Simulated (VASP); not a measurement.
Write the native input for VASP 6.6.1 that does the following.

```yaml
Task: single point
Functional: PBEsol
Potentials_or_basis: VASP PAW PBE potentials, release 64 (Sn_d, Cl, F)
Cutoff: 520 eV
k_mesh: 8 × 8 × 4
Occupations: gaussian, width 0.05 eV
Spin: no spin polarisation
Dipole_correction: no
Further_INCAR_settings: ALGO = Fast; EDIFF = 1e-06; NBANDS = 37
```

The structure of SnClF lies in POSCAR:

```
SnClF
1.0
    3.9712586655      0.0000000000      0.0000000000
    0.0000000000      3.9712586655      0.0000000000
    0.0000000000      0.0000000000      7.0247417322
Sn Cl F
2 2 2
Direct
    0.0000000000      0.5000000000      0.7959391445
    0.5000000000      0.0000000000      0.2040608555
    0.5000000000      0.0000000000      0.6512405411
    0.0000000000      0.5000000000      0.3487594589
    0.5000000000      0.5000000000      0.0000000000
    0.0000000000      0.0000000000      0.0000000000
```

The cell comes from a database or a generator and needn't be the stable form of this composition.

The cell isn't the ideal one: strain -0.0300 x Voigt [0, 0, 1, 0, 0, 0], atoms carried along.

One way to write it, as run:

INCAR

```
SYSTEM = SnClF
PREC = Accurate ; ENCUT = 520
EDIFF = 1E-6 ; ISMEAR = 0
SIGMA = 0.05 ; LREAL = .False.
LASPH = .True. ; NELM = 100
ALGO = Fast ; ISIF = 2
LWAVE = .False. ; LCHARG = .False.
GGA = PS ; NBANDS = 37
```

KPOINTS

```
Automatic mesh
0
Gamma
  8 8 4
  0 0 0
```

Potentials or basis: VASP PAW PBE potentials, release 64 (Sn_d, Cl, F).

The run is started by

```sh
$ cat potpaw_PBE.64/Sn_d/POTCAR potpaw_PBE.64/Cl/POTCAR potpaw_PBE.64/F/POTCAR > POTCAR
$ mpirun -np 1 vasp_std > vasp.out
```

It gave:

| Item | Value |
| --- | --- |
| Pressure | 1.9 GPa |
| Largest force | 0.242 eV/Å |
| Band gap on the k mesh | 2.25 eV, indirect (least direct gap 2.65 eV) |

Caveat: the PAW data sets were made with another functional, which shifts forces and pressure a little; spin-orbit coupling is left out, which moves the levels of the heavy elements.

It took 2.7 min on 1 thread of Intel(R) Xeon(R) Platinum 8259CL CPU @ 2.50GHz (Skylake/Cascade Lake), with other jobs on the host, peak memory 0.31 GiB.
